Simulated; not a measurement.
I need a projected density of states of InP₃, space group R-3m. Use the Python package of the program (0.2.0). Use: LDA, PAW, cutoff 558 eV, 4×4×4 k-points, Fermi-Dirac smearing of 5 eV.

```
CELL_PARAMETERS angstrom
3.72450 2.15034 3.29500
-3.72450 2.15034 3.29500
0.00000 -4.30068 3.29500
ATOMIC_POSITIONS crystal
In 0.27550 0.27550 0.27550
In 0.72450 0.72450 0.72450
P 0.79630 0.24140 0.79630
P 0.79630 0.79630 0.24140
P 0.24140 0.79630 0.79630
P 0.20370 0.75860 0.20370
P 0.75860 0.20370 0.20370
P 0.20370 0.20370 0.75860
```

`inp3_pdos.py`:
```python
"""Which atoms and shells make the states of InP3."""

import dft
import matplotlib.pyplot as plt
import numpy as np

system = (
    dft.Lattice.from_parameters(7.449, 7.449, 9.885, alpha=90, beta=90, gamma=120)
    .space_group(166)
    .atom("In", (1 / 3, 2 / 3, 0.94216667))
    .atom("P", (0.5183, 0.4817, 0.278))
    .primitive()
)

model = (
    system.calculation()
    .functional(dft.Functional.LDA)
    .basis(41 * dft.Ry)
    .kpoints(4)
    .occupations("fermi_dirac", width=5.0)  # fractional filling near the Fermi level
    .scf(max_iterations=50)
    .density_of_states(projected=True, energy_step=0.05)
)
session = model.session()
planned = session.plan(threads=1)
out = planned.execute()
report = out.report

dos = out.density_of_states()
energy = np.asarray(dos.energies_ev) - dos.fermi_ev
curves = {}
for site in out.projected_density_of_states().sites:
    for shell in site.shells:
        weight = sum(np.sum(curve.g_bin_mean_per_ev, axis=0) for curve in shell.curves)
        name = f"{site.species} {shell.label}"
        curves[name] = curves.get(name, 0) + weight

window = (energy > -8) & (energy < 6)
fig, ax = plt.subplots(figsize=(5.5, 3.5))
for name, g in curves.items():
    if g[window].max() > 0.05:
        ax.plot(energy[window], g[window], label=name, lw=1)
        print(f"{name:8s} peak {g[window].max():7.3f} states/eV at {energy[window][g[window].argmax()]:6.2f} eV")
ax.set(xlabel="E - E_F (eV)", ylabel="states/eV")
ax.legend(fontsize=7)
fig.tight_layout()
fig.savefig("pdos.png", dpi=100)
```

```console
$ python inp3_pdos.py
In 5S    peak   1.069 states/eV at  -6.65 eV
In 5P    peak   1.622 states/eV at   6.00 eV
P 3S     peak   4.180 states/eV at  -7.75 eV
P 3P     peak   5.710 states/eV at  -1.60 eV
```

Reading the output:
- The input holds a mistake (the smearing width is far too large), so what it prints is no property of InP3.
- For a metal this k-point mesh is coarse: on a finer one energies can move by several to tens of meV an atom and pressures by half a GPa or more, differences at one mesh by less.
- Peaks are the largest values inside the energy window taken; deeper bands lie outside it.
- The starting cell is as deposited in a crystallographic database; the results hold for this polymorph, which needn't be the stable one.
- Curves are summed over the cell's atoms. Only shells that the potentials hold have channels, so projections don't add up to the total, least of all where a shell is missing (p of most metals); heights and places of peaks move with the mesh.
- The density of states is complete only as far up as bands were computed.
- Timing: 60 s on 1 thread of Arm Neoverse V2 (shared host), peak memory 1.1 GiB.

(Lines on the test bed's own set-up are left out of the output.)
